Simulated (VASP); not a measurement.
Write the native input for VASP 6.6.1 that does the following.

```yaml
Task: relaxation of cell and atoms
Functional: PBE
Dispersion: D4
Potentials_or_basis: VASP PAW PBE potentials, release 64 (As, Ga_d)
Cutoff: 600 eV
k_mesh: 8 × 8 × 4
Occupations: fermi-dirac, width 0.05 eV
Spin: no spin polarisation
Further_INCAR_settings: ALGO = Fast; EDIFF = 1e-07; IBRION = 2; EDIFFG = -0.01; NSW = 60; ISIF = 3
```

The structure of GaAs lies in POSCAR:

```
GaAs
1.0
    3.9935904432      0.0000000000      0.0000000000
   -1.9967952216      3.4585507761      0.0000000000
    0.0000000000      0.0000000000      6.5861091900
As Ga
2 2
Direct
    0.6666666667      0.3333333333      0.8740159000
    0.3333333333      0.6666666667      0.3740159000
    0.6666666667      0.3333333333      0.4999841000
    0.3333333333      0.6666666667      0.9999841000
```

Measurements of this composition are mostly on another form, of space group No. 216.

These files were run (other wordings do the same):

INCAR

```
SYSTEM = GaAs
PREC = Accurate
ENCUT = 600
EDIFF = 1E-7
ISMEAR = -1
SIGMA = 0.05
LREAL = .FALSE.
LASPH = .TRUE.
NELM = 100
ALGO = Fast
ISIF = 3
LWAVE = .FALSE.
LCHARG = .FALSE.
GGA = PE
IVDW = 13
IBRION = 2
NSW = 60
EDIFFG = -0.01
```

KPOINTS

```
Automatic mesh
0
G
  8 8 4
  0 0 0
```

Potentials or basis: VASP PAW PBE potentials, release 64 (As, Ga_d).

Run with:

```bash
$ cat potpaw_PBE.64/As/POTCAR potpaw_PBE.64/Ga_d/POTCAR > POTCAR
$ mpirun -np 1 vasp_std > vasp.out
```

It gave:

The relaxed volume is 22.73 Å³/atom and the relaxed cell is a = 3.993 Å, b = 3.993 Å, c = 6.584 Å, α = 90.00°, β = 90.00°, γ = 120.00°. The space group after relaxing (to 0.05 Å) is P6_3mc (No. 186) and the energy gained by relaxing is 0.0 meV/atom. The ionic steps are 3. The pressure after relaxing is 0.0 GPa and the largest force after relaxing is 0.004 eV/Å. The band gap on the k mesh is 0.47 eV, direct and the dispersion energy per atom is -0.416 eV.

It took 2.9 min on 1 thread of Intel(R) Xeon(R) Platinum 8488C (Sapphire Rapids), with other jobs on the host, peak memory 0.27 GiB.
